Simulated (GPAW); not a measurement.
# InTe (Pm-3m) in GPAW: notebook

One crystal, InTe, is run at these levels: GLLB-SC; tasks: single point, optical spectrum.

Everything below comes from runs of GPAW 26.7.0. Logs are shortened: lines on timing, memory, paths and dates and some standing lists are left out, and cuts for length are marked. The log counts tension as positive stress, the text compression.

## 1. The structure

Symmetry: Pm-3m, No. 221, cubic system. The conventional cell has a = 3.882 Å, b = 3.882 Å, c = 3.882 Å, α = 90.00°, β = 90.00°, γ = 90.00°. Te (site symmetry m-3m) is surrounded by 8 In at 3.36 Å. In (site symmetry m-3m) has 8 Te at 3.36 Å as nearest neighbours.

The cell comes from a database or a generator and needn't be the stable form of this composition.

## 2. Single point, GLLB-SC

File run.py:

```python
from ase import Atoms
from ase.dft.bandgap import bandgap
from ase.io import write
from gpaw import GPAW, PW

atoms = Atoms(['Te', 'In'],
              cell=[[3.882356, 0.0, 0.0],
                    [0.0, 3.882356, 0.0],
                    [0.0, 0.0, 3.882356]],
              scaled_positions=[[0.5, 0.5, 0.5],
                                [0.0, 0.0, 0.0]],
              pbc=True)

calc = GPAW(mode=PW(400),
            xc='GLLBSC',
            kpts={'size': (6, 6, 6), 'gamma': True},
            occupations={'name': 'fermi-dirac', 'width': 0.05},
            nbands=18,
            maxiter=120,
            txt='gpaw.txt')
atoms.calc = calc
energy = atoms.get_potential_energy()
calc.write('gs.gpw')
write('result.traj', atoms)
print('Fermi level:', round(calc.get_fermi_level(), 4), 'eV')
print(f'Gap: {bandgap(calc)[0]:.4f} eV, direct: {bandgap(calc, direct=True)[0]:.4f} eV')
```

Potentials or basis: the program's PAW data sets (release 1.2.1) made for this functional, pw.

Launch:

```
> OMP_NUM_THREADS=1 python run.py
```

gpaw.txt:

```text
___ ___ ___ _ _ _
 |   |   |_  | | | |
 | | | | | . | | | |
 |__ |  _|___|_____|  26.7.0
 |___|_|

Input parameters:
  kpts: {gamma: True,
         size: (6, 6, 6)}
  maxiter: 120
  mode: {ecut: 400.0,
         name: pw}
  nbands: 18
  occupations: {name: fermi-dirac,
                width: 0.05}
  xc: GLLBSC

System changes: positions, numbers, cell, pbc, initial_charges, initial_magmoms

Initialize ...

species:
  Te:
    name:    Tellurium
    Z:       52.0
    valence: 6
    core:    46
    charge:  0.0  # [|e|]
    compensation charges:
      type: gauss
      rc: 0.36  # [Å]
      lmax: 2
    cutoffs:
      filter: 2.09  # [Å]
      core: 3.17  # [Å]
    projectors
    | kind |    occ | energy [eV] | rcut [Å] |
    |------|--------|-------------|----------|
    |   5s |  2.000 |     -17.259 |    1.180 |
    |   5p |  4.000 |      -8.515 |    1.196 |
    |    s |        |       9.952 |    1.180 |
    |    p |        |      18.697 |    1.196 |
    |    d |        |       0.000 |    1.238 |

    Using partial waves for Te as LCAO basis

  In:
    name:    Indium
    Z:       49.0
    valence: 13
    core:    36
    charge:  0.0  # [|e|]
    compensation charges:
      type: gauss
      rc: 0.36  # [Å]
      lmax: 2
    cutoffs:
      filter: 2.09  # [Å]
      core: 2.48  # [Å]
    projectors
    | kind |    occ | energy [eV] | rcut [Å] |
    |------|--------|-------------|----------|
    |   5s |  2.000 |      -8.515 |    1.185 |
    |   5p |  1.000 |      -2.998 |    1.244 |
    |   4d | 10.000 |     -19.723 |    1.148 |
    |    s |        |      18.697 |    1.185 |
    |    p |        |      24.213 |    1.244 |
    |    d |        |       7.489 |    1.148 |

    Using partial waves for In as LCAO basis

Reference energy: -344614.067996  # eV

Spin-paired calculation

Convergence criteria:
 Maximum [total energy] change in last 3 cyles: 0.0005 eV / valence electron
 Maximum integral of absolute [dens]ity change: 0.0001 electrons / valence electron
 Maximum integral of absolute [eigenst]ate change: 4e-08 eV^2 / valence electron
 Maximum number of scf [iter]ations: 120
 (Square brackets indicate name in SCF output, whereas a 'c' in
 the SCF output indicates the quantity has converged.)

Symmetries present (total): 48

  ( 1  0  0)  ( 1  0  0)  ( 1  0  0)  ( 1  0  0)  ( 1  0  0)  ( 1  0  0)
  ( 0  1  0)  ( 0  1  0)  ( 0  0  1)  ( 0  0  1)  ( 0  0 -1)  ( 0  0 -1)
  ( 0  0  1)  ( 0  0 -1)  ( 0  1  0)  ( 0 -1  0)  ( 0  1  0)  ( 0 -1  0)

  ( 1  0  0)  ( 1  0  0)  ( 0  1  0)  ( 0  1  0)  ( 0  1  0)  ( 0  1  0)
  ( 0 -1  0)  ( 0 -1  0)  ( 1  0  0)  ( 1  0  0)  ( 0  0  1)  ( 0  0  1)
  ( 0  0  1)  ( 0  0 -1)  ( 0  0  1)  ( 0  0 -1)  ( 1  0  0)  (-1  0  0)

  ( 0  1  0)  ( 0  1  0)  ( 0  1  0)  ( 0  1  0)  ( 0  0  1)  ( 0  0  1)
  ( 0  0 -1)  ( 0  0 -1)  (-1  0  0)  (-1  0  0)  ( 1  0  0)  ( 1  0  0)
  ( 1  0  0)  (-1  0  0)  ( 0  0  1)  ( 0  0 -1)  ( 0  1  0)  ( 0 -1  0)

  ( 0  0  1)  ( 0  0  1)  ( 0  0  1)  ( 0  0  1)  ( 0  0  1)  ( 0  0  1)
  ( 0  1  0)  ( 0  1  0)  ( 0 -1  0)  ( 0 -1  0)  (-1  0  0)  (-1  0  0)
  ( 1  0  0)  (-1  0  0)  ( 1  0  0)  (-1  0  0)  ( 0  1  0)  ( 0 -1  0)

  ( 0  0 -1)  ( 0  0 -1)  ( 0  0 -1)  ( 0  0 -1)  ( 0  0 -1)  ( 0  0 -1)
  ( 1  0  0)  ( 1  0  0)  ( 0  1  0)  ( 0  1  0)  ( 0 -1  0)  ( 0 -1  0)
  ( 0  1  0)  ( 0 -1  0)  ( 1  0  0)  (-1  0  0)  ( 1  0  0)  (-1  0  0)

  ( 0  0 -1)  ( 0  0 -1)  ( 0 -1  0)  ( 0 -1  0)  ( 0 -1  0)  ( 0 -1  0)
  (-1  0  0)  (-1  0  0)  ( 1  0  0)  ( 1  0  0)  ( 0  0  1)  ( 0  0  1)
  ( 0  1  0)  ( 0 -1  0)  ( 0  0  1)  ( 0  0 -1)  ( 1  0  0)  (-1  0  0)

  ( 0 -1  0)  ( 0 -1  0)  ( 0 -1  0)  ( 0 -1  0)  (-1  0  0)  (-1  0  0)
  ( 0  0 -1)  ( 0  0 -1)  (-1  0  0)  (-1  0  0)  ( 0  1  0)  ( 0  1  0)
  ( 1  0  0)  (-1  0  0)  ( 0  0  1)  ( 0  0 -1)  ( 0  0  1)  ( 0  0 -1)

  (-1  0  0)  (-1  0  0)  (-1  0  0)  (-1  0  0)  (-1  0  0)  (-1  0  0)
  ( 0  0  1)  ( 0  0  1)  ( 0  0 -1)  ( 0  0 -1)  ( 0 -1  0)  ( 0 -1  0)
  ( 0  1  0)  ( 0 -1  0)  ( 0  1  0)  ( 0 -1  0)  ( 0  0  1)  ( 0  0 -1)

216 k-points: 6 x 6 x 6 Monkhorst-Pack grid + [1/12,1/12,1/12]
20 k-points in the irreducible part of the Brillouin zone
       k-points in crystal coordinates                weights
   0:     0.00000000    0.00000000    0.00000000          1/216
   1:     0.16666667    0.00000000    0.00000000          6/216
   2:     0.16666667    0.16666667    0.00000000         12/216
   3:     0.16666667    0.16666667    0.16666667          8/216
   4:     0.33333333    0.00000000    0.00000000          6/216
   5:     0.33333333    0.16666667    0.00000000         24/216
   6:     0.33333333    0.16666667    0.16666667         24/216
   7:     0.33333333    0.33333333    0.00000000         12/216
   8:     0.33333333    0.33333333    0.16666667         24/216
   9:     0.33333333    0.33333333    0.33333333          8/216
          ...
  19:     0.50000000    0.50000000    0.50000000          1/216

Wave functions: Plane wave expansion
  Cutoff energy: 400.000 eV
  Number of coefficients (min, max): 1044, 1081
  Pulay-stress correction: 0.000000 eV/Ang^3 (de/decut=0.000000)
  Using FFTW library
  ScaLapack parameters: grid=1x1, blocksize=None
  Wavefunction extrapolation:
    Improved wavefunction reuse through dual PAW basis

Occupation numbers: Fermi-Dirac:
  width: 0.0500  # eV

Eigensolver
   Davidson(niter=2)

Densities:
  Coarse grid: 18*18*18 grid
  Fine grid: 36*36*36 grid
  Total Charge: 0.000000

Density mixing:
  Method: separate
  Backend: msr1
  Linear mixing parameter: 0.05
  old densities: 10
  Width of damping distribution: 1.1
  Damping of long wavelength oscillations: 20

Hamiltonian:
  XC and Coulomb potentials evaluated on a 36*36*36 grid
  Using the GLLBSC Exchange-Correlation functional
  External potential:
    NoExternalPotential

XC parameters: GLLBSC functional being used consists of
  -----------------------------------------------------------------------
  | Weight | Module     | Description                                   |
  -----------------------------------------------------------------------
  |  1.000 | SCREENING  | GGA_X_PBE_SOL with 2 nearest neighbor stencil |
  |  1.000 | RESPONSE   | eps=0.0500 eV                                 |
  |  1.000 | XC         | GGA_C_PBE_SOL with 2 nearest neighbor stencil |
  -----------------------------------------------------------------------

Number of atoms: 2
Number of atomic orbitals: 13
Number of bands in calculation: 18
Number of valence electrons: 19
Bands to converge: occupied

... initialized

Initializing position-dependent things.

Density initialized from atomic densities
Creating initial wave functions:
  13 bands from LCAO basis set
  5 bands from random numbers

   .---------.
  /|         |
 * |         |
 | |         |
 | |   Te    |
 | .---------.
 |/         /
 In--------*

Atomic positions and initial magnetic moments

Positions:
   0 Te     1.941178    1.941178    1.941178    ( 0.0000,  0.0000,  0.0000)
   1 In     0.000000    0.000000    0.000000    ( 0.0000,  0.0000,  0.0000)

Unit cell:
           periodic     x           y           z      points  spacing
  1. axis:    yes    3.882356    0.000000    0.000000    18     0.2157
  2. axis:    yes    0.000000    3.882356    0.000000    18     0.2157
  3. axis:    yes    0.000000    0.000000    3.882356    18     0.2157

  Lengths:   3.882356   3.882356   3.882356
  Angles:   90.000000  90.000000  90.000000

Effective grid spacing dv^(1/3) = 0.2157

iter:   1    -7.555563
iter:   2    -6.838572   -1.26  -1.16
iter:   3    -6.864127   -2.41  -1.39
iter:   4    -6.829152   -2.14  -1.46
iter:   5    -6.846199   -3.53  -1.83
iter:   6    -6.913358   -3.47  -1.73
iter:   7    -6.900498   -3.45  -1.93
iter:   8    -6.905006   -4.67  -2.22
iter:   9    -6.913645   -4.29  -2.31
iter:  10    -6.908210c  -5.41  -2.91
iter:  11    -6.905824c  -6.10  -2.87
iter:  12    -6.899627c  -5.24  -3.01
iter:  13    -6.898093c  -6.18  -3.53
iter:  14    -6.897383c  -6.34  -3.83
iter:  15    -6.897950c  -7.56c -3.84
iter:  16    -6.897701c  -8.12c -4.40c

Converged after 16 iterations.

Dipole moment: (-0.000000, -0.000000, -0.000000) |e|*Ang

Energy contributions relative to reference atoms: (reference = -344614.067996)

Kinetic:        +33.378006
Potential:      -30.319430
External:        +0.000000
XC:              -9.528258
Entropy (-ST):   -0.013455
Local:           -0.421291
SIC:             +0.000000
--------------------------
Free energy:     -6.904428
Extrapolated:    -6.897701

GLLBSC response reference energy: 5.82029 eV (from Fermi level)

Showing only first 2 kpts
 Kpt  Band  Eigenvalues  Occupancy
  0     7      4.49059    2.00000
  0     8      4.49059    2.00000
  0     9      4.49059    2.00000
  0    10     10.03277    0.00000

  1     7      4.72073    2.00000
  1     8      4.72073    2.00000
  1     9      5.05358    2.00000
  1    10     10.24568    0.00000

Fermi level: 5.82056

No gap
No difference between direct/indirect transitions
Writing to gs.gpw (mode='')
```

Wall time 9 s (1 thread of Arm Neoverse V2, shared host); peak memory 0.14 GiB.

The run converged, but some of its settings lie outside the range that counts as converged, so its numbers aren't taken as properties of the crystal.

Results:

| Item | Value |
| --- | --- |
| Band gap on the k mesh, Kohn-Sham part alone | none (metal or under the smearing width) |

Caveat: a model potential gives levels but no total energy.

## 3. Optical spectrum, GLLB-SC

run.py: that of step 2 with these lines changed.

```diff
@@ -4,2 +4,3 @@
 from gpaw import GPAW, PW
+from gpaw.response.df import DielectricFunction
 
@@ -18,3 +19,4 @@
             nbands=18,
-            maxiter=120,
+            convergence={'density': 1e-06},
+            maxiter=50,
             txt='gpaw.txt')
@@ -26 +28,11 @@
 print(f'Gap: {bandgap(calc)[0]:.4f} eV, direct: {bandgap(calc, direct=True)[0]:.4f} eV')
+
+dense = calc.fixed_density(kpts={'size': (17, 17, 17), 'gamma': True},
+                           nbands=24, convergence={'bands': 18, 'eigenstates': 1e-7},
+                           update_fermi_level=True, txt='dense.txt')
+dense.write('dense.gpw', mode='all')
+
+df = DielectricFunction('dense.gpw', frequencies={'type': 'nonlinear', 'domega0': 0.05, 'omega2': 20},
+                        eta=0.5, ecut=30, nbands=18, rate='eta', txt='df.txt')
+for direction in ['x']:
+    df.get_dielectric_function(xc='RPA', direction=direction, filename=f'df_{direction}.csv')
```

Potentials or basis: the program's PAW data sets (release 1.2.1) made for this functional, pw.

Launch:

```
> OMP_NUM_THREADS=1 python run.py
```

gpaw.txt:

```text
___ ___ ___ _ _ _
 |   |   |_  | | | |
 | | | | | . | | | |
 |__ |  _|___|_____|  26.7.0
 |___|_|

Input parameters:
  convergence: {density: 1e-06}
  kpts: {gamma: True,
         size: (6, 6, 6)}
  maxiter: 50
  mode: {ecut: 400.0,
         name: pw}
  nbands: 18
  occupations: {name: fermi-dirac,
                width: 0.05}
  xc: GLLBSC

System changes: positions, numbers, cell, pbc, initial_charges, initial_magmoms

Initialize ...

species:
  Te:
    name:    Tellurium
    Z:       52.0
    valence: 6
    core:    46
    charge:  0.0  # [|e|]
    compensation charges:
      type: gauss
      rc: 0.36  # [Å]
      lmax: 2
    cutoffs:
      filter: 2.09  # [Å]
      core: 3.17  # [Å]
    projectors
    | kind |    occ | energy [eV] | rcut [Å] |
    |------|--------|-------------|----------|
    |   5s |  2.000 |     -17.259 |    1.180 |
    |   5p |  4.000 |      -8.515 |    1.196 |
[... 169 lines left out ...]
  2. axis:    yes    0.000000    3.882356    0.000000    18     0.2157
  3. axis:    yes    0.000000    0.000000    3.882356    18     0.2157

  Lengths:   3.882356   3.882356   3.882356
  Angles:   90.000000  90.000000  90.000000

Effective grid spacing dv^(1/3) = 0.2157

iter:   1    -7.555563
iter:   2    -6.838572   -1.26  -1.16
iter:   3    -6.864127   -2.41  -1.39
iter:   4    -6.829152   -2.14  -1.46
iter:   5    -6.846199   -3.53  -1.83
iter:   6    -6.913358   -3.47  -1.73
iter:   7    -6.900498   -3.45  -1.93
iter:   8    -6.905006   -4.67  -2.22
iter:   9    -6.913645   -4.29  -2.31
iter:  10    -6.908210c  -5.41  -2.91
iter:  11    -6.905824c  -6.10  -2.87
iter:  12    -6.899627c  -5.24  -3.01
iter:  13    -6.898093c  -6.18  -3.53
iter:  14    -6.897383c  -6.34  -3.83
iter:  15    -6.897950c  -7.56c -3.84
iter:  16    -6.897701c  -8.12c -4.40
iter:  17    -6.897613c  -8.65c -5.10
iter:  18    -6.897519c  -9.13c -5.36
iter:  19    -6.897524c -10.04c -5.52
iter:  20    -6.897519c -10.63c -6.25c

Converged after 20 iterations.

Dipole moment: (-0.000000, -0.000000, -0.000000) |e|*Ang

Energy contributions relative to reference atoms: (reference = -344614.067996)

Kinetic:        +33.381903
Potential:      -30.323865
External:        +0.000000
XC:              -9.528338
Entropy (-ST):   -0.013455
Local:           -0.420491
SIC:             +0.000000
--------------------------
Free energy:     -6.904246
Extrapolated:    -6.897519

GLLBSC response reference energy: 5.82059 eV (from Fermi level)

Showing only first 2 kpts
 Kpt  Band  Eigenvalues  Occupancy
  0     7      4.49063    2.00000
  0     8      4.49063    2.00000
  0     9      4.49063    2.00000
  0    10     10.03278    0.00000

  1     7      4.72076    2.00000
  1     8      4.72076    2.00000
  1     9      5.05361    2.00000
  1    10     10.24568    0.00000

Fermi level: 5.82060

No gap
No difference between direct/indirect transitions
Writing to gs.gpw (mode='')
```

stdout:

```text
Fermi level: 5.8206 eV
Gap: 0.0000 eV, direct: 0.0000 eV
```

Wall time 74 s (1 thread of Arm Neoverse V2, shared host); peak memory 0.37 GiB.

The run converged, but some of its settings lie outside the range that counts as converged, so its numbers aren't taken as properties of the crystal.

Results:

```yaml
Band_gap_on_the_k_mesh_Kohn-Sham_part_alone: none (metal or under the smearing width)
```

Caveat: the intraband term hangs on this k mesh; a model potential gives levels but no total energy; the long-wavelength limit can be off by a per cent or two; response on these states lacks terms of the Hamiltonian; independent-particle spectra lack excitons.
